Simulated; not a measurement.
# AlIr: the effect of functional

Crystal: AlIr.

```
Ir Al
1.0
     3.01439    0.00000    0.00000
     0.00000    3.01439    0.00000
     0.00000    0.00000    3.01439
Ir Al
1 1
Direct
  0.50000 0.50000 0.50000
  0.00000 0.00000 0.00000
```

The cell comes from a database or a generator and needn't be the stable form of this composition.

The cell isn't the ideal one: volume scaled by 1.02.

Alike in all runs:

```yaml
Program: an electronic-structure code
Task: single point
Potentials_or_basis: all-electron LAPW, scalar-relativistic
Cutoff: 243 eV (chosen from the basis error)
Basis_error_allowed: 0.001 eV/atom
k_mesh: 9 × 9 × 9
Occupations: fermi-dirac, width 0.05 eV
Spin: no spin polarisation
```

```tsv
functional	pressure (GPa)
LDA	-10.7
PBEsol	-6.0
r2SCAN	?
```

What does the run with functional r2SCAN give?

Pressure -5.1 GPa.

Runs at the PBE level aren't shown here.

Timing: 3 timed runs behind this (inputs of 2 atoms) needed 8.7 to 14 s of wall time each, on one thread of Intel Xeon at 2.7 GHz. The hosts were shared, so the times are rough. The program was a development build.
